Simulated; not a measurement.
# InPt3 (Yixunite) (Pm-3m): reference runs

Aim: a first look at InPt3 (Yixunite) with PBEsol, on the cell as given and on a disturbed one, and energy against volume gives the equilibrium volume and stiffness.

Everything below comes from runs of the program. Logs are shortened: lines on timing, memory, paths and dates and some standing lists are left out, and cuts for length are marked.

**1. The structure**

It takes space group Pm-3m (No. 221, cubic). The conventional cell has a = 3.988 Å, b = 3.988 Å, c = 3.988 Å, α = 90.00°, β = 90.00°, γ = 90.00°. Pt (site symmetry 4/mmm) is surrounded by 8 Pt at 2.82 Å and 4 In at 2.82 Å. In (site symmetry m-3m) is surrounded by 12 Pt at 2.82 Å.

**2. Single point, PBEsol**

Contents of input.yaml:

```yaml
crystal:
  lattice:
    - [3.988, 0.0, 0.0]
    - [0.0, 3.988, 0.0]
    - [0.0, 0.0, 3.988]
  atoms:
    - { symbol: Pt, position: [0.5, 0.0, 0.5] }
    - { symbol: Pt, position: [0.0, 0.5, 0.5] }
    - { symbol: Pt, position: [0.5, 0.5, 0.0] }
    - { symbol: In, position: [0.0, 0.0, 0.0] }
hamiltonian:
  xc: pbesol
  pseudopotentials: { kind: paw }
kpoints:
  mp_grid: { grid: [7, 7, 7] }
scf:
  occupations: { method: fermi_dirac, width: 0.05 }
output:
  forces: true
  stress: true
  eigenvalues: true
```

Potentials or basis: built-in PAW.

Started as:

```console
$ dft run input.yaml --threads 2 --pin off --max-ram 5632MiB --backend cpu --events-out ev --progress --plain --runs-dir out
```

What it wrote:

```text
Warning: RAYON_NUM_THREADS=2 ignored (pool sized by the plan → 2); use --threads N
Engine: dft, aarch64-unknown-linux-gnu
Pseudopotentials: kind: paw
Pseudopotential: Pt, paw, valence charge 18, recommended cutoff 420 eV (normal), Pt.paw
Pseudopotential: In, paw, valence charge 13, recommended cutoff 420 eV (normal), In.paw
Functional definition: PBEsol
  exchange = pbesol_x
  correlation = pbesol_c
Crystal: 4 atoms, lattice volume = 63.426 Å³
Basis set: ecut = 420 eV, 1237 PW (Γ), exchange–correlation on 54×54×54 points (8 copies of the dense FFT grid, shifted against one another)
Bands: 41, of which v1, the nominal top of the filled ones, is band 34 counted from 1 (33 counted from 0)
Symmetry: 48 space group operations
Space group: Pm-3m (ITA 221), of the structure as read, at distance tolerance 4.0e-5 Å
k-points: 20 of 343
Non-local potential: Pt, projectors of the file, l = 0: 3, l = 1: 2, l = 2: 2, l = 3: 1
Non-local potential: In, projectors of the file, l = 0: 2, l = 1: 2, l = 2: 2, l = 3: 2
PAW form: soft (Blöchl's): semilocal exchange-correlation on the pseudo side does not see the compensation charge
PAW frozen core: Pt, regenerated for the run's functional, and the local potential with it (the file was generated under x = pbe(κ = 0.804, μ = 0.2195149727645171), c = pbe(β = 0.06672455060314922))
PAW frozen core: In, regenerated for the run's functional, and the local potential with it (the file was generated under x = pbe(κ = 0.804, μ = 0.2195149727645171), c = pbe(β = 0.06672455060314922))
PAW one-centre angular grid: Pt, 590 points (default); XC on 64 Gauss nodes
PAW one-centre angular grid: In, 590 points (default); XC on 64 Gauss nodes
Initial density: superposition of atomic densities (neutral atoms: chi_scale 0, normalization atom), corrected by the library's trained network
Initial wavefunctions: pseudopotential atomic-orbital guess
Functional: x = pbesol(κ = 0.804, μ = 0.12345679012345678), c = pbesol(β = 0.046)
SCF iter   1: F=—  HF=-42678.386095 eV  |F-HF|=—  |Δ(HF+E_count)|=         —  Δρ=1.06e-2  dr2=7.74e-2  ethr=1.77e-3  ⟨swp⟩=6.2  Hψ=3021  notcnv=0  defer=2
preconditioner: auto → Kerker (q_TF=auto, 2.753 Å⁻¹)  [metal: Δε(μ)=0.048 eV  Ē_g=11.670 eV  σ=0.050 eV  W_gap=0.23  n_scr=26 (ndim 8)  ℏωp=30.6 eV  f_vac=0.000  D(μ)=3.31/eV (n_scr^D=26)]
SCF iter   2: F=—  HF=-42678.373259 eV  |F-HF|=—  |Δ(HF+E_count)|=   1.28e-2  Δρ=5.07e-3  dr2=2.01e-2  ethr=1.16e-4  ⟨swp⟩=1.9  Hψ=1012  notcnv=0  defer=24
SCF iter   3: F=—  HF=-42678.368702 eV  |F-HF|=—  |Δ(HF+E_count)|=   4.56e-3  Δρ=9.10e-4  dr2=6.02e-4  ethr=3.00e-5  ⟨swp⟩=2.0  Hψ=1029  notcnv=0  defer=24
SCF iter   4: F=—  HF=-42678.368564 eV  |F-HF|=—  |Δ(HF+E_count)|=   1.38e-4  Δρ=1.76e-4  dr2=4.24e-5  ethr=8.99e-7  ⟨swp⟩=2.6  Hψ=1252  notcnv=0  defer=24
SCF iter   5: F=—  HF=-42678.368576 eV  |F-HF|=—  |Δ(HF+E_count)|=   1.15e-5  Δρ=5.70e-5  dr2=1.76e-6  ethr=6.32e-8  ⟨swp⟩=2.2  Hψ=1122  notcnv=0  defer=24
SCF iter   6: F=—  HF=-42678.368575 eV  |F-HF|=—  |Δ(HF+E_count)|=   6.50e-7  Δρ=1.54e-5  dr2=2.01e-7  ethr=2.62e-9  ⟨swp⟩=2.0  Hψ=1038  notcnv=0  defer=24
SCF iter   7: F=-42678.368575 eV  HF=-42678.368575 eV  |F-HF|=3.38e-9  |Δ(HF+E_count)|=   5.94e-8  Δρ=4.35e-6  dr2=1.08e-8  ethr=1.49e-10  ⟨swp⟩=8.3  Hψ=3240  notcnv=0
SCF 1 converged in 7 iterations: F = -42678.368575 eV  dr2 = 1.08e-8
SCF converged after 7 iterations
Free energy (F): -42678.368575 eV
Harris-Foulkes:  -42678.368575 eV  (|F-HF|=3.38e-9)
Internal energy: -42678.341361 eV  (E = F + TS)
E sigma→0 (E₀):  -42678.354968 eV
Entropy (-TS):   -0.027214 eV (-6.803 meV/atom)
Fermi energy:    20.789125 eV
--- Per-component energies (eV) ---
  E_band       = -397.037618
  E_kinetic    = 2162.946361
  E_local      = -5497.683209  (includes V_loc(G=0)·N_el)
  E_nonlocal   = 978.757739
  E_hartree    = 2074.345505
  E_xc         = -996.414003
  E_vxc        = -1009.836518  (∫ρ·V_xc dr)
  E_paw        = -32035.774912  (= ΣΔE_a)
  E_vpaw       = -1179.911067  (= ΣTr[D̂ρ^β])
  E_aug_tail   = 0.000590  (compensation charges beyond the density's cutoff)
  E_ewald      = -9365.616279
  E_core_change = 1.096846  (= ΣΔE_core)
  E_smearing   = -0.027214  (= −TS)
  E_closure    = 0.000000  (closes the sum)
  Σ components = -42678.368575   (vs F -42678.368575, Δ=0.00e0)
--- Forces (eV/Å), atoms counted from 1 ---
  atom   1  Pt     0.00000000    -0.00000000     0.00000000
  atom   2  Pt     0.00000000    -0.00000000     0.00000000
  atom   3  Pt    -0.00000000     0.00000000     0.00000000
  atom   4  In    -0.00000000    -0.00000000    -0.00000000
  max |Σ_I F_I| component: 7.23e-29 eV/Å
--- Stress (GPa, compression-positive) ---
        0.891843       0.000000       0.000000
       -0.000000       0.891843       0.000000
        0.000000       0.000000       0.891843
  P = ⅓ Tr σ = 0.8918 GPa (8.918 kbar)
--- Band table (eV; the first three rows and the last of 20) ---
  k-point 0: bands = ["-77.4270", "-77.4009", "-77.4009", "-31.7533", "-31.7533", "-31.7533", "-31.5841", "-31.5841", "-31.5841", "-31.4860", "-31.4860", "-31.4860", "6.4905", "6.4905", "6.5546", "6.5546", "6.5546", "10.1427", "14.0595", "15.5607", "15.5607", "15.5607", "15.7633", "15.7633", "18.7480", "18.7480", "18.7480", "19.9569", "19.9569", "20.8110", "21.0591", "21.0591", "21.0591", "21.2902", "21.2902", "21.2902", "26.5072", "27.8617", "27.8617", "29.9761", "29.9761"]
  k-point 1: bands = ["-77.4259", "-77.4021", "-77.4009", "-31.7460", "-31.7460", "-31.7408", "-31.5861", "-31.5861", "-31.5846", "-31.4999", "-31.4915", "-31.4915", "6.5043", "6.5187", "6.5581", "6.5673", "6.5673", "10.3891", "14.2116", "15.5966", "15.6156", "15.6514", "15.6514", "15.9453", "18.4012", "18.4012", "18.6597", "19.5728", "19.9389", "20.2488", "20.2628", "20.2628", "20.5920", "21.2909", "22.4547", "22.4547", "26.3668", "27.7747", "28.6001", "30.0368", "30.0368"]
  k-point 2: bands = ["-77.4228", "-77.4051", "-77.4009", "-31.7272", "-31.7272", "-31.7054", "-31.5929", "-31.5929", "-31.5857", "-31.5386", "-31.5040", "-31.5040", "6.5352", "6.5657", "6.5824", "6.5961", "6.5961", "11.1095", "14.4720", "15.1671", "15.6841", "15.8802", "15.8802", "16.4582", "17.8480", "17.8480", "18.4569", "18.4694", "19.3348", "19.4513", "19.4513", "19.7273", "20.1477", "21.2923", "24.0911", "24.0911", "25.4698", "27.5658", "29.2638", "29.2638", "29.9648"]
  k-point 19: bands = ["-77.4104", "-77.4091", "-77.4091", "-31.8327", "-31.7148", "-31.7136", "-31.7136", "-31.5134", "-31.5134", "-31.4958", "-31.4952", "-31.4952", "6.5042", "6.5042", "6.5052", "6.7000", "6.7000", "12.9641", "14.7652", "15.0510", "15.0510", "17.1159", "17.1159", "17.3119", "17.6420", "18.0703", "18.0703", "18.8817", "18.8817", "18.9480", "19.4961", "19.4961", "20.4178", "20.8688", "21.1155", "21.1155", "24.2767", "25.1375", "25.1375", "26.0673", "34.4475"]
```

Wall time 1.7 s (2 threads of Arm Neoverse V2, shared host); peak memory 0.35 GiB.

What came out:

```yaml
Free_energy: -42678.3686 eV
Pressure: 0.9 GPa
Band_gap_on_the_k_mesh: none (metal or under the smearing width)
```

Caveat: the PAW data sets come from PBE, with cores solved anew for the run's functional, which leaves a small shift of forces and pressure.

**3. Single point, PBEsol (atoms moved at random, drawn with an rms of 0.05 Å)**

Contents of input.yaml:

```yaml
crystal:
  lattice:
    - [3.988, 0.0, 0.0]
    - [0.0, 3.988, 0.0]
    - [0.0, 0.0, 3.988]
  atoms:
    - { symbol: Pt, position: [0.506033, -0.010186, 0.509087] }
    - { symbol: Pt, position: [-0.003142, 0.498581, 0.508993] }
    - { symbol: Pt, position: [0.501578, 0.500416, 0.006038] }
    - { symbol: In, position: [0.003786, -0.001999, -0.01175] }
hamiltonian:
  xc: pbesol
  pseudopotentials: { kind: paw }
kpoints:
  mp_grid: { grid: [7, 7, 7] }
scf:
  occupations: { method: fermi_dirac, width: 0.05 }
output:
  forces: true
  stress: true
  eigenvalues: true
```

Potentials or basis: built-in PAW.

Started as:

```console
$ dft run input.yaml --threads 2 --pin off --max-ram 5632MiB --backend cpu --events-out ev --progress --plain --runs-dir out
```

What it wrote:

```text
Warning: RAYON_NUM_THREADS=2 ignored (pool sized by the plan → 2); use --threads N
[... 2 set-up lines as earlier in the session ...]
[... 66 lines left out ...]
  k-point 0: bands = ["-77.4277", "-77.4024", "-77.3998", "-31.7575", "-31.7547", "-31.7540", "-31.5857", "-31.5855", "-31.5844", "-31.4869", "-31.4865", "-31.4856", "6.4870", "6.4872", "6.5497", "6.5503", "6.5531", "10.1400", "14.0549", "15.5499", "15.5549", "15.5568", "15.7457", "15.7645", "18.7323", "18.7405", "18.7470", "19.9364", "19.9483", "20.7989", "21.0775", "21.0863", "21.0880", "21.2840", "21.2873", "21.2899", "26.4894", "27.8482", "27.8534", "29.9931", "30.0015"]
  k-point 1: bands = ["-77.4266", "-77.4024", "-77.4008", "-31.7507", "-31.7469", "-31.7419", "-31.5897", "-31.5870", "-31.5829", "-31.4999", "-31.4922", "-31.4920", "6.5007", "6.5152", "6.5557", "6.5627", "6.5630", "10.3860", "14.2069", "15.5875", "15.5985", "15.6424", "15.6487", "15.9470", "18.3878", "18.3972", "18.6622", "19.5645", "19.9165", "20.2506", "20.2703", "20.2922", "20.5917", "21.2822", "22.4571", "22.4662", "26.3635", "27.7673", "28.5913", "30.0496", "30.0575"]
  k-point 2: bands = ["-77.4238", "-77.4037", "-77.4023", "-31.7330", "-31.7285", "-31.7066", "-31.5972", "-31.5925", "-31.5825", "-31.5382", "-31.5053", "-31.5049", "6.5314", "6.5636", "6.5785", "6.5911", "6.5912", "11.1040", "14.4688", "15.1558", "15.6749", "15.8687", "15.8773", "16.4599", "17.8392", "17.8476", "18.4586", "18.4781", "19.2912", "19.4430", "19.4929", "19.7429", "20.1401", "21.2856", "24.0894", "24.0977", "25.4764", "27.5597", "29.2760", "29.2809", "29.9760"]
  k-point 171: bands = ["-77.4181", "-77.4096", "-77.4021", "-31.7407", "-31.6760", "-31.6679", "-31.6423", "-31.6211", "-31.5672", "-31.5491", "-31.5210", "-31.5095", "6.5751", "6.5798", "6.5960", "6.6031", "6.6570", "12.5747", "13.9234", "15.4138", "15.7129", "16.0417", "16.3592", "16.7915", "17.1888", "17.3133", "17.5241", "18.5549", "18.6882", "18.8338", "19.1667", "19.6266", "19.7468", "20.7144", "24.0270", "24.6199", "25.5253", "25.6850", "28.9749", "30.5497", "31.4078"]
```

It took 19 s on 2 threads of Arm Neoverse V2, shared host; peak memory 0.54 GiB.

What came out:

```yaml
Free_energy: -42678.3245 eV
Pressure: 1.4 GPa
Largest_force: 0.724 eV/Å
Band_gap_on_the_k_mesh: none (metal or under the smearing width)
```

Forces on the atoms (eV/Å):
```
Pt  -0.239  0.414 -0.490
Pt   0.290 -0.238 -0.486
Pt  -0.101 -0.290  0.262
In   0.050  0.115  0.713
```

Caveat: the PAW data sets come from PBE, with cores solved anew for the run's functional, which leaves a small shift of forces and pressure.

**4. Single point, PBEsol, 14.91 Å³/atom (volume scaled by 0.94)**

Contents of input.yaml:

```yaml
crystal:
  lattice:
    - [3.9065894016, 0.0, 0.0]
    - [0.0, 3.9065894016, 0.0]
    - [0.0, 0.0, 3.9065894016]
  atoms:
    - { symbol: Pt, position: [0.5, 0.0, 0.5] }
    - { symbol: Pt, position: [0.0, 0.5, 0.5] }
    - { symbol: Pt, position: [0.5, 0.5, 0.0] }
    - { symbol: In, position: [0.0, 0.0, 0.0] }
hamiltonian:
  xc: pbesol
  pseudopotentials: { kind: paw }
kpoints:
  mp_grid: { grid: [7, 7, 7] }
scf:
  occupations: { method: fermi_dirac, width: 0.05 }
output:
  forces: true
  stress: true
  eigenvalues: true
```

Started as:

```console
$ dft run input.yaml --threads 2 --pin off --max-ram 5632MiB --backend cpu --events-out ev --progress --plain --runs-dir out
```

Run time: 1.6 s. Hardware: 2 threads of Arm Neoverse V2, shared host; peak memory 0.35 GiB.

It converged, with:

| Quantity | Value |
| --- | --- |
| Free energy | -42678.1583 eV |
| Pressure | 17.9 GPa |
| Band gap on the k mesh | none (metal or under the smearing width) |

Caveat: the PAW data sets come from PBE, with cores solved anew for the run's functional, which leaves a small shift of forces and pressure.

**5. Single point, PBEsol, 15.22 Å³/atom (volume scaled by 0.96)**

Changes to input.yaml since step 4:

```diff
@@ -2,5 +2,5 @@
   lattice:
-    - [3.9065894016, 0.0, 0.0]
-    - [0.0, 3.9065894016, 0.0]
-    - [0.0, 0.0, 3.9065894016]
+    - [3.934101501, 0.0, 0.0]
+    - [0.0, 3.934101501, 0.0]
+    - [0.0, 0.0, 3.934101501]
   atoms:
```

Started as:

```console
$ dft run input.yaml --threads 2 --pin off --max-ram 5632MiB --backend cpu --events-out ev --progress --plain --runs-dir out
```

Run time: 1.6 s. Hardware: 2 threads of Arm Neoverse V2, shared host; peak memory 0.35 GiB.

The run converged. Its results:

| Item | Value |
| --- | --- |
| Free energy | -42678.2740 eV |
| Pressure | 11.5 GPa |
| Band gap on the k mesh | none (metal or under the smearing width) |

Caveat: the PAW data sets come from PBE, with cores solved anew for the run's functional, which leaves a small shift of forces and pressure.

**6. Single point, PBEsol, 15.54 Å³/atom (volume scaled by 0.98)**

Changes to input.yaml since step 5:

```diff
@@ -2,5 +2,5 @@
   lattice:
-    - [3.934101501, 0.0, 0.0]
-    - [0.0, 3.934101501, 0.0]
-    - [0.0, 0.0, 3.934101501]
+    - [3.9612340929, 0.0, 0.0]
+    - [0.0, 3.9612340929, 0.0]
+    - [0.0, 0.0, 3.9612340929]
   atoms:
```

Potentials or basis: built-in PAW.

Started as:

```console
$ dft run input.yaml --threads 2 --pin off --max-ram 5632MiB --backend cpu --events-out ev --progress --plain --runs-dir out
```

Run time: 1.6 s. Hardware: 2 threads of Arm Neoverse V2, shared host; peak memory 0.35 GiB.

It converged, with:

- Free energy: -42678.3423 eV
- Pressure: 5.9 GPa
- Band gap on the k mesh: none (metal or under the smearing width)

Caveat: the PAW data sets come from PBE, with cores solved anew for the run's functional, which leaves a small shift of forces and pressure.

**7. Single point, PBEsol, 15.86 Å³/atom**

Changes to input.yaml since step 6:

```diff
@@ -2,5 +2,5 @@
   lattice:
-    - [3.9612340929, 0.0, 0.0]
-    - [0.0, 3.9612340929, 0.0]
-    - [0.0, 0.0, 3.9612340929]
+    - [3.988, 0.0, 0.0]
+    - [0.0, 3.988, 0.0]
+    - [0.0, 0.0, 3.988]
   atoms:
```

Started as:

```console
$ dft run input.yaml --threads 2 --pin off --max-ram 5632MiB --backend cpu --events-out ev --progress --plain --runs-dir out
```

Run time: 1.6 s. Hardware: 2 threads of Arm Neoverse V2, shared host; peak memory 0.35 GiB.

Results (log left out):

* Free energy: -42678.3686 eV
* Pressure: 0.9 GPa
* Band gap on the k mesh: none (metal or under the smearing width)

Caveat: the PAW data sets come from PBE, with cores solved anew for the run's functional, which leaves a small shift of forces and pressure.

(Part 1 of 2 ends here.)
